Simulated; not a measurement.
**SiO2: single point with PBE**

SiO2:

```xyz
9
Lattice="4.9150 0.0000 0.0000 -2.4575 4.2565 0.0000 0.0000 0.0000 5.4313" Properties=species:S:1:pos:R:3 pbc="T T T"
Si    2.3047    0.0000    1.8104
Si   -1.1523    1.9959    3.6209
Si    1.3051    2.2606    0.0000
O     2.7648    2.4969    4.7892
O     3.2374    0.6137    2.9788
O     1.3702    1.1459    1.1683
O    -1.0873    3.1105    2.4525
O     0.7800    3.6428    0.6421
O     0.3073    1.7596    4.2630
```

The cell comes from a database or a generator and needn't be the stable form of this composition.

```yaml
Program: an electronic-structure code
Task: single point
Functional: PBE
Potentials_or_basis: built-in PAW
Cutoff: "420 eV (not typed: the program's choice for these potentials)"
k_mesh: 11 × 11 × 9
Occupations: fermi-dirac, width 0.05 eV
Spin: no spin polarisation
```

The pressure is 5.5 GPa. The largest force is 0.285 eV/Å and the band gap on the k mesh is 5.95 eV, indirect (least direct gap 6.25 eV).

Forces on the atoms (eV/Å):
```
Si   0.021  0.000  0.000
Si  -0.011  0.018  0.000
Si  -0.011 -0.018  0.000
O    0.102  0.227  0.139
O    0.145 -0.202  0.139
O   -0.247 -0.025  0.139
O   -0.247  0.025 -0.139
O    0.145  0.202 -0.139
O    0.102 -0.227 -0.139
```

Stress tensor (GPa, compression positive):
```
5.58 0.00 0.00
0.00 5.58 0.00
0.00 0.00 5.37
```

Levels at points of the mesh, in eV from the valence-band top:
| k point | band 22 | band 23 | band 24 | band 25 | band 26 | band 27 |
| --- | --- | --- | --- | --- | --- | --- |
| (0.00, 0.00, 0.00) | -0.69 | -0.30 | -0.30 | 5.95 | 9.29 | 9.29 |

It took 8.2 s on 4 threads of Arm Neoverse V2, with other jobs on the host, peak memory 0.6 GiB.

Caveat: odd divisions of the mesh miss points on the zone boundary, where band edges often lie, so the gap on the mesh can be too wide; the pressure holds a Pulay correction of +0.6 GPa for the finite cutoff. A k mesh can miss the band edges.
